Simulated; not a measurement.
# ZnCdSeS (P3m1): further runs

One crystal, ZnCdSeS, is run at these levels: LDA, PBEsol; tasks: band structure.

Everything below comes from runs of the program. Logs are shortened: lines on timing, memory, paths and dates and some standing lists are left out, and cuts for length are marked.

## Step 1: The crystal as given

It takes space group P3m1 (No. 156, trigonal). Conventional cell: a = 4.108 Å, b = 4.108 Å, c = 6.828 Å, α = 90.00°, β = 90.00°, γ = 120.00°. Cd (site symmetry 3m) is surrounded by 1 S at 2.56 Å and 3 Se at 2.62 Å. Se (site symmetry 3m) has 1 Zn at 2.49 Å and 3 Cd at 2.62 Å as nearest neighbours. Around Zn (site symmetry 3m) lie 3 S at 2.46 Å and 1 Se at 2.49 Å. Around S (site symmetry 3m) lie 3 Zn at 2.46 Å and 1 Cd at 2.56 Å.

The cell comes from a database or a generator and needn't be the stable form of this composition.

## Step 2: Band structure, LDA

File input.yaml:

```yaml
crystal:
  lattice:
    - [4.1075228786, 0.0, 0.0]
    - [-2.0537614393, 3.5572191595, 0.0]
    - [0.0, 0.0, 6.827649]
  atoms:
    - { symbol: Cd, position: [0.0, 0.0, 0.51697] }
    - { symbol: Se, position: [0.3333333333, 0.6666666667, 0.353565] }
    - { symbol: Zn, position: [0.3333333333, 0.6666666667, 0.989503] }
    - { symbol: S, position: [0.0, 0.0, 0.891962] }
kpoints:
  mp_grid: { grid: [8, 8, 4] }
  band_path:
    path:
      - [0.0, 0.0, 0.0]
      - [0.5, 0.0, 0.0]
      - [0.3333333333, 0.3333333333, 0.0]
      - [0.0, 0.0, 0.0]
      - [0.0, 0.0, 0.5]
      - [0.5, 0.0, 0.5]
      - [0.3333333333, 0.3333333333, 0.5]
      - [0.0, 0.0, 0.5]
    npoints: 10
scf:
  occupations: { method: fermi_dirac, width: 0.05 }
hamiltonian:
  xc: lda
  pseudopotentials: { kind: all_electron, lapw: { basis_error: 0.002 } }
output:
  forces: true
  stress: true
  eigenvalues: true
```

Potentials or basis: all-electron LAPW, scalar-relativistic.

Command:

```sh
$ dft run input.yaml --threads 2 --pin off --max-ram 6144MiB --backend cpu --events-out ev --progress --plain --runs-dir out
```

What it wrote:

```text
Warning: RAYON_NUM_THREADS=2 ignored (pool sized by the plan → 2); use --threads N
LAPW: plane waves up to 8.530 Å⁻¹, error target 2.0e-3 eV per atom; small_component_spin mean_spin; S in spheres of 1.197 Å, 14 of its electrons in bands, Dirac shells []; Zn in spheres of 1.267 Å, 20 of its electrons in bands, Dirac shells []; Se in spheres of 1.219 Å, 24 of its electrons in bands, Dirac shells []; Cd in spheres of 1.316 Å, 20 of its electrons in bands, Dirac shells [] (how accurate: hamiltonian.pseudopotentials.lapw.basis_error, Limitations)
Engine: dft, aarch64-unknown-linux-gnu
Pseudopotentials: kind: all_electron
Pseudopotential: Cd, LAPW, valence charge 20, lapw/all_electron/scalar/gaussian/Cd, Koelling and Harmon's equation, gaussian nucleus
Pseudopotential: Se, LAPW, valence charge 24, lapw/all_electron/scalar/gaussian/Se, Koelling and Harmon's equation, gaussian nucleus
Pseudopotential: Zn, LAPW, valence charge 20, lapw/all_electron/scalar/gaussian/Zn, Koelling and Harmon's equation, gaussian nucleus
Pseudopotential: S, LAPW, valence charge 14, lapw/all_electron/scalar/gaussian/S, Koelling and Harmon's equation, gaussian nucleus
Functional definition: SPW92
  exchange = slater_x
  correlation = pw_c
Crystal: 4 atoms, lattice volume = 99.761 Å³
Basis set: ecut = 277.2272748436125 eV, 1051 PW (Γ), exchange–correlation at level 2
Bands: 47, of which v1, the nominal top of the filled ones, is band 39 counted from 1 (38 counted from 0)
Symmetry: 6 space group operations
Space group: P3m1 (ITA 156), of the structure as read, at distance tolerance 4.6e-5 Å
k-points: 35 of 256 (time reversal used)
Non-local potential: Cd, projectors of the file, none
Non-local potential: Se, projectors of the file, none
Non-local potential: Zn, projectors of the file, none
Non-local potential: S, projectors of the file, none
Initial density: superposition of atomic densities (chi_scale 0.1, normalization cell, long waves kept (reshape's long-wave potential 0.18 eV rms))
Initial wavefunctions: plane waves of lowest kinetic energy (no species holds an atomic orbital)
Functional: x = slater, c = lda
iter 1 solved again at ethr=2.67e-3 eV; its pass at ethr=1.00e-1 eV (dr2=2.08e0 eV) is discarded
SCF iter   1: F=—  HF=-277772.655651 eV  |F-HF|=—  |Δ(HF+E_count)|=         —  Δρ=3.23e-2  dr2=2.08e0  ethr=2.67e-3  ⟨swp⟩=2.0  Hψ=10496  notcnv=0
preconditioner: auto → Resta (q_TF=auto, 2.619 Å⁻¹)  ε∞=4.9  [insulator: Δε(μ)=1.013 eV  Ē_g=11.320 eV  σ=0.050 eV  W_gap=1.00  n_scr=34 (ndim 8)  ℏωp=22.3 eV  f_vac=0.184  D(μ)=0.00/eV (n_scr^D=0)  ε∞_Penn≈4.9]
SCF iter   2: F=—  HF=-277771.952348 eV  |F-HF|=—  |Δ(HF+E_count)|=   7.03e-1  Δρ=1.39e-2  dr2=3.59e-1  ethr=2.67e-3  ⟨swp⟩=2.3  Hψ=4984  notcnv=0
SCF iter   3: F=—  HF=-277771.877498 eV  |F-HF|=—  |Δ(HF+E_count)|=   7.48e-2  Δρ=8.92e-3  dr2=1.48e-1  ethr=4.60e-4  ⟨swp⟩=2.0  Hψ=4960  notcnv=0
SCF iter   4: F=—  HF=-277771.812717 eV  |F-HF|=—  |Δ(HF+E_count)|=   6.48e-2  Δρ=3.90e-3  dr2=2.56e-2  ethr=1.90e-4  ⟨swp⟩=2.0  Hψ=4953  notcnv=0
iter 5 solved again at ethr=2.54e-6 eV; its pass at ethr=3.28e-5 eV (dr2=1.98e-3 eV) is discarded
SCF iter   5: F=—  HF=-277771.806207 eV  |F-HF|=—  |Δ(HF+E_count)|=   6.51e-3  Δρ=1.15e-3  dr2=1.98e-3  ethr=2.54e-6  ⟨swp⟩=2.0  Hψ=8035  notcnv=0
SCF iter   6: F=—  HF=-277771.805183 eV  |F-HF|=—  |Δ(HF+E_count)|=   1.02e-3  Δρ=4.45e-4  dr2=2.70e-4  ethr=2.54e-6  ⟨swp⟩=2.6  Hψ=4693  notcnv=0
SCF iter   7: F=—  HF=-277771.805238 eV  |F-HF|=—  |Δ(HF+E_count)|=   5.53e-5  Δρ=2.40e-4  dr2=8.79e-5  ethr=3.47e-7  ⟨swp⟩=2.0  Hψ=4665  notcnv=0
SCF iter   8: F=—  HF=-277771.805279 eV  |F-HF|=—  |Δ(HF+E_count)|=   4.12e-5  Δρ=5.98e-5  dr2=7.93e-6  ethr=1.13e-7  ⟨swp⟩=2.9  Hψ=4743  notcnv=0
SCF iter   9: F=—  HF=-277771.805283 eV  |F-HF|=—  |Δ(HF+E_count)|=   3.84e-6  Δρ=1.56e-5  dr2=5.54e-7  ethr=1.02e-8  ⟨swp⟩=3.0  Hψ=4833  notcnv=0
SCF iter  10: F=—  HF=-277771.805283 eV  |F-HF|=—  |Δ(HF+E_count)|=   6.20e-7  Δρ=1.12e-5  dr2=1.78e-7  ethr=7.11e-10  ⟨swp⟩=2.6  Hψ=4731  notcnv=0
SCF iter  11: F=-277771.805283 eV  HF=-277771.805283 eV  |F-HF|=1.82e-8  |Δ(HF+E_count)|=   4.25e-9  Δρ=3.66e-6  dr2=2.59e-8  ethr=2.28e-10  ⟨swp⟩=2.2  Hψ=4672  notcnv=0
SCF 1 converged in 11 iterations: F = -277771.805283 eV  dr2 = 2.59e-8
NSCF: frozen V_eff on 71 k-points
SCF converged after 11 iterations
Free energy (F): -277771.805283 eV
Harris-Foulkes:  -277771.805283 eV  (|F-HF|=1.82e-8)
Internal energy: -277771.805046 eV  (E = F + TS)
E sigma→0 (E₀):  -277771.805164 eV
Entropy (-TS):   -0.000237 eV (-0.059 meV/atom)
Fermi energy:    7.447001 eV
--- Per-component energies (eV) ---
  E_band       = -4025.026266
  E_kinetic    = 287410.394815
  E_xc         = -8919.203126
  E_electrostatic = -556262.996735  (all electrons and nuclei)
  E_smearing   = -0.000237  (= −TS)
  E_closure    = 0.000000  (closes the sum)
  E_atoms      = -277757.336760  (free atoms, spherical and without spin; not in F)
  Σ components = -277771.805283   (vs F -277771.805283, Δ=0.00e0)
  Basis errors (estimates in eV, not in F): energy 6.9e-4 per atom: plane waves 6.0e-4 (3.6e-4 summed), levels above the bands 3.4e-69, relativity 3.0e-9, radial functions 8.3e-5, core shells 2.2e-6; eigenvalues (radial functions only) 2.9e-6; not estimated: angular momenta, meshes, grids; target (lapw.basis_error) 2.0e-3; muffin-tin radii S 1.197 Å, Zn 1.267 Å, Se 1.219 Å, Cd 1.316 Å
--- Forces (eV/Å), atoms counted from 1 ---
  atom   1  Cd     0.00000000     0.00000000    -0.09111801
  atom   2  Se     0.00000000    -0.00000000     0.08258441
  atom   3  Zn     0.00000000    -0.00000000     0.09495992
  atom   4  S     -0.00000000     0.00000000    -0.08641881
  max |Σ_I F_I| component: 7.51e-6 eV/Å
--- Stress (GPa, compression-positive) ---
       -5.296809      -0.000000      -0.000000
        0.000000      -5.296809      -0.000000
       -0.000000       0.000000      -5.462304
  P = ⅓ Tr σ = -5.3520 GPa (-53.520 kbar)
--- Band table (eV; the first three rows and the last of 35) ---
  k-point 0: bands = ["-198.7819", "-197.0201", "-142.7280", "-142.7280", "-142.7139", "-138.8409", "-138.8072", "-138.8072", "-117.3764", "-94.1952", "-72.0203", "-72.0065", "-72.0065", "-55.3593", "-55.3593", "-55.3448", "-39.5944", "-39.5839", "-39.5839", "-39.5575", "-39.5575", "-5.6470", "-5.0544", "-0.6798", "-0.6798", "-0.5298", "-0.3783", "-0.3783", "0.5019", "0.5019", "0.7657", "0.7731", "0.7731", "2.2265", "5.8659", "5.8659", "6.6848", "7.2414", "7.2414", "7.5834", "9.4775", "12.7512", "12.7512", "12.9869", "14.3356", "14.3356", "14.8452"]
  k-point 1: bands = ["-198.7819", "-197.0201", "-142.7280", "-142.7280", "-142.7139", "-138.8409", "-138.8072", "-138.8072", "-117.3764", "-94.1952", "-72.0203", "-72.0065", "-72.0065", "-55.3593", "-55.3593", "-55.3448", "-39.5944", "-39.5839", "-39.5839", "-39.5575", "-39.5575", "-5.5762", "-5.1356", "-0.6801", "-0.6801", "-0.5872", "-0.3792", "-0.3792", "0.5023", "0.5023", "0.6362", "0.7729", "0.7729", "2.8124", "5.5389", "5.9154", "5.9154", "7.1719", "7.1719", "8.4777", "9.6572", "12.4723", "12.8114", "12.8114", "14.0865", "14.0865", "14.3711"]
  k-point 2: bands = ["-198.7819", "-197.0201", "-142.7280", "-142.7280", "-142.7139", "-138.8409", "-138.8072", "-138.8072", "-117.3764", "-94.1952", "-72.0203", "-72.0065", "-72.0065", "-55.3593", "-55.3593", "-55.3448", "-39.5944", "-39.5839", "-39.5839", "-39.5575", "-39.5575", "-5.4577", "-5.2645", "-0.6803", "-0.6803", "-0.6422", "-0.3801", "-0.3801", "0.5027", "0.5027", "0.5532", "0.7727", "0.7727", "4.0452", "4.0894", "5.9706", "5.9706", "7.0971", "7.0971", "8.9126", "9.9750", "12.0664", "12.8981", "12.8981", "13.8202", "13.8379", "13.8379"]
  k-point 34: bands = ["-198.7819", "-197.0201", "-142.7280", "-142.7280", "-142.7139", "-138.8409", "-138.8072", "-138.8072", "-117.3764", "-94.1952", "-72.0203", "-72.0065", "-72.0065", "-55.3597", "-55.3596", "-55.3447", "-39.5943", "-39.5840", "-39.5839", "-39.5574", "-39.5574", "-4.9852", "-4.8986", "-0.6164", "-0.4796", "-0.4280", "-0.3701", "-0.1206", "0.6159", "0.6814", "0.7338", "0.7640", "0.9633", "2.3231", "3.0086", "4.1192", "4.9320", "5.6427", "5.8000", "10.4892", "10.6417", "12.1345", "12.4764", "13.3030", "14.1682", "14.9650", "16.0929"]
```

Wall time 62 s (2 threads of Arm Neoverse V1, shared host); peak memory 0.54 GiB.

Results:

```
Free energy             : -277771.8053 eV
Pressure                : -5.4 GPa
Largest force           : 0.095 eV/Å
Band gap on the k mesh  : 0.34 eV, direct
Band gap along the path : 0.34 eV, direct
```

Forces on the atoms (eV/Å):
```
Cd   0.000  0.000 -0.091
Se   0.000  0.000  0.083
Zn   0.000  0.000  0.095
S    0.000  0.000 -0.086
```

Levels at the corners of the path, in eV from the valence-band top:
| point | band 37 | band 38 | band 39 | band 40 | band 41 | band 42 |
| --- | --- | --- | --- | --- | --- | --- |
| Γ | -0.56 | 0.00 | 0.00 | 0.34 | 2.24 | 5.51 |
| M | -2.38 | -1.79 | -0.80 | 2.63 | 3.26 | 4.39 |
| K | -2.46 | -2.17 | -1.91 | 3.70 | 4.27 | 4.58 |
| Γ | -0.56 | 0.00 | 0.00 | 0.34 | 2.24 | 5.51 |
| A | -1.27 | -0.14 | -0.14 | 1.67 | 2.73 | 4.83 |
| L | -1.85 | -1.70 | -1.11 | 2.37 | 2.70 | 4.05 |
| H | -2.44 | -1.58 | -1.43 | 3.34 | 3.47 | 4.98 |
| A | -1.27 | -0.14 | -0.14 | 1.67 | 2.73 | 4.83 |

## Step 3: Band structure, PBEsol

input.yaml, as its differences from that of step 2:

```diff
@@ -26,3 +26,3 @@
 hamiltonian:
-  xc: lda
+  xc: pbesol
   pseudopotentials: { kind: all_electron, lapw: { basis_error: 0.002 } }
```

Potentials or basis: all-electron LAPW, scalar-relativistic.

Command:

```sh
$ dft run input.yaml --threads 2 --pin off --max-ram 6144MiB --backend cpu --events-out ev --progress --plain --runs-dir out
```

What it wrote:

```text
Warning: RAYON_NUM_THREADS=2 ignored (pool sized by the plan → 2); use --threads N
LAPW: plane waves up to 8.525 Å⁻¹, error target 2.0e-3 eV per atom; small_component_spin mean_spin; S in spheres of 1.197 Å, 14 of its electrons in bands, Dirac shells []; Zn in spheres of 1.266 Å, 20 of its electrons in bands, Dirac shells []; Se in spheres of 1.219 Å, 24 of its electrons in bands, Dirac shells []; Cd in spheres of 1.317 Å, 20 of its electrons in bands, Dirac shells [] (how accurate: hamiltonian.pseudopotentials.lapw.basis_error, Limitations)
[... 4 set-up lines as earlier in the session ...]
[... 58 lines left out ...]
--- Stress (GPa, compression-positive) ---
       -3.313291       0.000000      -0.000000
        0.000000      -3.313291       0.000000
       -0.000000       0.000000      -3.353761
  P = ⅓ Tr σ = -3.3268 GPa (-33.268 kbar)
--- Band table (eV; the first three rows and the last of 35) ---
  k-point 0: bands = ["-199.1658", "-197.4211", "-142.4855", "-142.4855", "-142.4717", "-138.8529", "-138.8189", "-138.8189", "-117.6322", "-94.1366", "-71.9738", "-71.9597", "-71.9597", "-55.2425", "-55.2425", "-55.2269", "-39.2842", "-39.2738", "-39.2738", "-39.2473", "-39.2473", "-5.4553", "-4.8551", "-0.4814", "-0.4814", "-0.3243", "-0.1774", "-0.1774", "0.7956", "0.7956", "1.0600", "1.0760", "1.0760", "2.4409", "6.0479", "6.0479", "6.8716", "7.4240", "7.4240", "7.8995", "9.7702", "12.9959", "12.9959", "13.2251", "14.5725", "14.5725", "15.1305"]
  k-point 1: bands = ["-199.1658", "-197.4211", "-142.4855", "-142.4855", "-142.4717", "-138.8529", "-138.8189", "-138.8189", "-117.6322", "-94.1366", "-71.9738", "-71.9597", "-71.9597", "-55.2425", "-55.2425", "-55.2269", "-39.2842", "-39.2738", "-39.2738", "-39.2473", "-39.2473", "-5.3861", "-4.9346", "-0.4816", "-0.4816", "-0.3836", "-0.1782", "-0.1782", "0.7960", "0.7960", "0.9281", "1.0758", "1.0758", "3.0313", "5.7585", "6.0971", "6.0971", "7.3554", "7.3554", "8.7677", "9.9484", "12.7149", "13.0524", "13.0524", "14.3223", "14.3223", "14.6464"]
  k-point 2: bands = ["-199.1658", "-197.4211", "-142.4855", "-142.4855", "-142.4717", "-138.8529", "-138.8189", "-138.8189", "-117.6322", "-94.1366", "-71.9738", "-71.9597", "-71.9597", "-55.2425", "-55.2425", "-55.2269", "-39.2842", "-39.2738", "-39.2738", "-39.2473", "-39.2473", "-5.2748", "-5.0563", "-0.4819", "-0.4819", "-0.4398", "-0.1791", "-0.1791", "0.7964", "0.7964", "0.8451", "1.0756", "1.0756", "4.2760", "4.3007", "6.1517", "6.1517", "7.2815", "7.2815", "9.2099", "10.2648", "12.3102", "13.1350", "13.1350", "14.0741", "14.0741", "14.0850"]
  k-point 34: bands = ["-199.1658", "-197.4211", "-142.4855", "-142.4855", "-142.4717", "-138.8529", "-138.8189", "-138.8189", "-117.6322", "-94.1365", "-71.9738", "-71.9597", "-71.9597", "-55.2429", "-55.2428", "-55.2269", "-39.2841", "-39.2739", "-39.2738", "-39.2472", "-39.2471", "-4.7629", "-4.7340", "-0.4159", "-0.2780", "-0.2261", "-0.1706", "0.0873", "0.9129", "0.9768", "1.0303", "1.0672", "1.2626", "2.5427", "3.2327", "4.3109", "5.1252", "5.8261", "5.9863", "10.7637", "10.9105", "12.3840", "12.7252", "13.5479", "14.4065", "15.2227", "16.3306"]
```

bands.tsv:

```text
# k_distance	band_0	band_1	band_2	band_3	band_4	band_5	band_6	band_7	band_8	band_9	band_10	band_11	band_12	band_13	band_14	band_15	band_16	band_17	band_18	band_19	band_20	band_21	band_22	band_23	band_24	band_25	band_26	band_27	band_28	band_29	band_30	band_31	band_32	band_33	band_34	band_35	band_36	band_37	band_38	band_39	band_40	band_41	band_42	band_43	band_44	band_45	band_46
[... 83 lines left out ...]
5.285802	-206.861390	-205.116626	-150.181093	-150.181093	-150.167291	-146.548499	-146.514503	-146.514503	-125.327762	-101.832124	-79.669376	-79.655228	-79.655228	-62.938105	-62.938105	-62.922496	-46.979805	-46.969375	-46.969375	-46.942845	-46.942845	-12.970418	-12.751878	-8.177433	-8.177433	-8.135389	-7.874652	-7.874652	-6.899197	-6.899197	-6.850472	-6.619973	-6.619973	-3.419608	-3.394849	-1.543857	-1.543857	-0.414075	-0.414075	1.514301	2.569273	4.614671	5.439439	5.439439	6.378503	6.378503	6.389384
```

Run time: 63 s. Hardware: 2 threads of Arm Neoverse V1, shared host; peak memory 0.54 GiB.

What came out:

- Free energy: -277928.6964 eV
- Pressure: -3.3 GPa
- Largest force: 0.060 eV/Å
- Band gap on the k mesh: 0.48 eV, direct
- Band gap along the path: 0.48 eV, direct

Forces in eV/Å, atoms in the order of the input:
```
Cd   0.000  0.000 -0.047
Se   0.000  0.000  0.038
Zn   0.000  0.000  0.060
S    0.000  0.000 -0.052
```

Levels at the corners of the path, in eV from the valence-band top:
```csv
point,band 36,band 37,band 38,band 39,band 40,band 41,band 42,band 43
Γ,-1.38,-0.55,0.00,0.00,0.48,2.35,5.57,5.57
M,-3.13,-2.38,-1.79,-0.80,2.72,3.35,4.44,6.04
K,-3.60,-2.45,-2.17,-1.91,3.76,4.35,4.68,6.52
Γ,-1.38,-0.55,0.00,0.00,0.48,2.35,5.57,5.57
A,-1.27,-1.27,-0.14,-0.14,1.79,2.84,4.89,5.71
L,-2.17,-1.84,-1.69,-1.10,2.47,2.79,4.12,5.13
H,-3.24,-2.43,-1.58,-1.43,3.43,3.56,5.04,5.27
A,-1.27,-1.27,-0.14,-0.14,1.79,2.84,4.89,5.71
```
